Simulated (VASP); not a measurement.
**From VASP inputs to the unnamed code: CuCl (strained database structure)**

INCAR

```
EDIFF = 1E-7
ENCUT = 520
NSW = 0
ISMEAR = 0
LWAVE = .FALSE.
ISIF = 2
METAGGA = R2SCAN
LASPH = .TRUE.
LREAL = .FALSE.
NELM = 120
PREC = Accurate
ALGO = Normal
LCHARG = .FALSE.
IBRION = -1
SIGMA = 0.01
NBANDS = 16
```

KPOINTS

```
KPOINTS created by Atomic Simulation Environment
0
Gamma
8 8 8
0 0 0
```

KPOINTS_OPT

```
special points
6
Reciprocal
0.0000000000 0.0000000000 0.0000000000 1
0.4999999990 0.4999681967 -0.0000318023 1
0.6249920489 0.6249522960 0.2499602471 1
0.7499761490 0.3749284471 0.3749522981 1
0.4999840994 0.4999522971 0.4999681977 1
0.7499840988 0.4999363964 0.2499522976 1
```

POSCAR

```
Cu Cl
 1.0000000000000000
     1.8942213142862894    1.0936291857079157    3.2432729896999999
    -1.8942213142862894    1.0936291857079157    3.2432729896999999
     0.0000000000000000   -2.1872583714158318    3.2432729896999999
 Cu  Cl
   1   1
Cartesian
 -0.0000000000000000 -0.0000000000000009  9.6986160704365734
  0.0000000000000000 -0.0000000000000002  2.2982507184637235
```

VASP ran with the recommended PBE PAW datasets (18 valence electrons in the cell).

Question: Write an unnamed-code input for this cell and level of theory.

Answer: 

```yaml
crystal:
  lattice:
    - [1.8942213143, 1.0936291857, 3.2432729897]
    - [-1.8942213143, 1.0936291857, 3.2432729897]
    - [0.0, -2.1872583714, 3.2432729897]
  atoms:
    - { symbol: Cu, position: [0.9967930648, 0.9967930648, 0.9967930648] }
    - { symbol: Cl, position: [0.2362069352, 0.2362069352, 0.2362069352] }
kpoints:
  mp_grid: { grid: [8, 8, 8] }
  band_path:
    path:
      - [0.0, 0.0, 0.0]
      - [0.499999999, 0.4999681967, -3.18023e-05]
      - [0.6249920489, 0.624952296, 0.2499602471]
      - [0.749976149, 0.3749284471, 0.3749522981]
      - [0.4999840994, 0.4999522971, 0.4999681977]
      - [0.7499840988, 0.4999363964, 0.2499522976]
    npoints: 1
hamiltonian:
  xc: r2scan
scf:
  occupations: { method: fixed }
  n_extra_bands: 4
output:
  forces: true
  stress: true
  eigenvalues: true
  write_density: true
  write_potential: true
  elf: true
  volumetric_format: npy
```

Other inputs would serve too.

```
                               VASP   unnamed
gap between bands v and c   0.84 eV   0.86 eV
         least direct gap   0.84 eV   0.86 eV
                 pressure  -2.5 GPa  -2.5 GPa
```

The two codes use different PAW datasets and cutoffs. VASP's cell holds 18 valence electrons and the unnamed code's 26. The unnamed code's stress includes a Pulay correction; VASP's doesn't.

Timing: the r2SCAN single point behind this (2 atoms in its input) took 3.4 min of wall time on one MPI rank of Intel Xeon Platinum 8488C. Launch command: `mpirun -np 1 vasp_std`. The host was shared, so the time is rough.
